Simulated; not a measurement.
BaSn$_{2}$, DFT, LDA, all-electron PAW with datasets made for the crystal, scalar-relativistic, run on 1 thread of Arm Neoverse V2 on a shared host.

The geometry is COD entry 8102994, unchecked; take it as a test cell. The listed cell was then made from it by scaling, straining or moving an atom.

Command: `dft run input.yaml --threads 1 --pin off --max-ram 4096MiB --backend cpu --events-out ev --progress --plain --runs-dir out`

```yaml
crystal:
  lattice:
    - [4.5891273517, 0.0, 0.0]
    - [-2.2945636759, 3.9743008678, 0.0]
    - [0.0, 0.0, 5.4710448657]
  atoms:
    - { symbol: Ba, position: [0.0, 0.0, 0.5] }
    - { symbol: Sn, position: [0.6666666667, 0.3333333333, 0.89694] }
    - { symbol: Sn, position: [0.3333333333, 0.6666666667, 0.10306] }
kpoints:
  mp_grid: { grid: [8, 8, 6] }
scf:
  occupations: { method: fermi_dirac, width: 0.08 }
hamiltonian:
  xc: lda
  pseudopotentials: { kind: all_electron, datasets: crystal }
output:
  forces: true
  stress: true
  eigenvalues: true
  efg: { contact_densities: true }
```

Problem. How large is the problem that the program sets up?

Solution. 50 irreducible k-points, 939 plane waves at Γ, 24 bands.

Problem. About how long does it take, and how much memory does it use?

Solution. 16 s of wall time for 9 SCF iterations, with a peak of 0.6 GiB. Times on shared machines scatter by tens of per cent.

Problem. And the same cell and mesh by PAW with the default files, asked for forces, stress, eigenvalues, efg, write_density, write_potential, elf, on the same hardware?

Solution. 12 s, peak memory 0.47 GiB.
